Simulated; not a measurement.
The system is EuMn2As2.

```
CELL_PARAMETERS angstrom
4.28700 0.00000 0.00000
-2.14350 3.71265 0.00000
0.00000 0.00000 7.22500
ATOMIC_POSITIONS crystal
Eu 0.00000 0.00000 0.00000
As 0.66667 0.33333 0.74000
As 0.33333 0.66667 0.26000
Mn 0.66667 0.33333 0.38000
Mn 0.33333 0.66667 0.62000
```

Base run:

* Program: an electronic-structure code
* Functional: PBE
* Potentials or basis: built-in PAW
* Cutoff: 420 eV (not typed: the program's choice for these potentials)
* k mesh: 7 × 7 × 4
* Occupations: fermi-dirac, width 0.05 eV
* Spin: no spin polarisation

Its results: band gap on the k mesh none (metal or under the smearing width); pressure -17.4 GPa; largest force 1.565 eV/Å.

**Question.** The run is repeated on the same cell with these changes: spin from no spin polarisation to collinear spin, ferrimagnetic start. What comes out?

**Answer.** Band gap on the k mesh none (metal or under the smearing width); pressure -4.2 GPa; net moment 6.93 μB per cell; site moments Eu +6.73; As -0.02; Mn -3.80, +3.82 μB; largest force 0.602 eV/Å.

Caveats: without U or exact exchange the f levels are misplaced, which can close gaps and shift moments and volumes; forces of over 1 eV/Å show positions far from the minimum, so gaps and moduli don't describe the material at rest (some runs); spin-orbit coupling is left out, which moves the levels of the heavy elements (some runs).

Of two timed runs behind this (PBE single point; inputs of 5 atoms), the shorter took 38 s of wall time and the longer 49 s, on 2 threads of Arm Neoverse V2. Launch command: `dft run input.yaml --threads 2 --pin off --max-ram 5632MiB --backend cpu --events-out ev --progress --plain --runs-dir out`. The hosts were shared, and the program was a development build.
